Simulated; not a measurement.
**YHg: strain energy, fitted**

YHg, Pm-3m, a = 3.705 Å. The structure is a COD entry; whether it is the stable form wasn't checked. The program: r2SCAN, PAW, 500 eV, Γ-centred 14×14×14 mesh on 2 atoms, Gaussian smearing 0.10 eV; no spin polarisation. Series: shear of c along a, cell held, atoms fixed by symmetry; x is the strain in per cent (engineering shear). y is the free energy over the unstrained cell, V0 = 25.421 Å³/atom. Symmetry makes y even in x.

```tsv
x (%)	y (meV/atom)
0.0	0.00
2.0	1.28
4.0	5.14
6.0	11.55
8.0	20.43
12.0	?
```

Task: Fit y = c2 x² + c4 x⁴ to the other rows, turn c2 into a modulus, and predict the missing energy.

Result: Least squares on the rows shown. y = 0.32244 x² − 4.9861×10⁻⁵ x⁴. In eV per unit strain² c2 is 3.224; this is the shear stiffness (E = ½ C V0 γ²): 2 × 3.224 × 160.2 / (25.421) = 41 GPa. At x = 12.0 the fit asked for gives 45.40 meV/atom. The run gave 45.08 meV/atom, so the fit is 0.32 meV/atom too high, 0.71 % of the span of the series, against an rms of 0.007 meV/atom on the fitted rows. The row lies outside the fitted range. With a term in x⁶ added, a fit to the same known rows predicts 44.15 meV/atom, which misses by about as much or more on the other side: the known rows don't fix the higher terms.

Spin–orbit coupling is left out, which can shift energies with elements as heavy as these.

Cost: 6 of the runs behind this (r2SCAN single point; inputs of 2 atoms) needed 15 to 58 s of wall time each (median 41 s), on one thread of Arm Neoverse V1 or virtual AMD Turin (Zen 5). Launch command: `dft run input.yaml --threads 1 --pin off --max-ram 2560MiB --backend cpu --events-out ev --progress --plain --runs-dir out`. The hosts were shared, so the times are rough. The program was a development build.
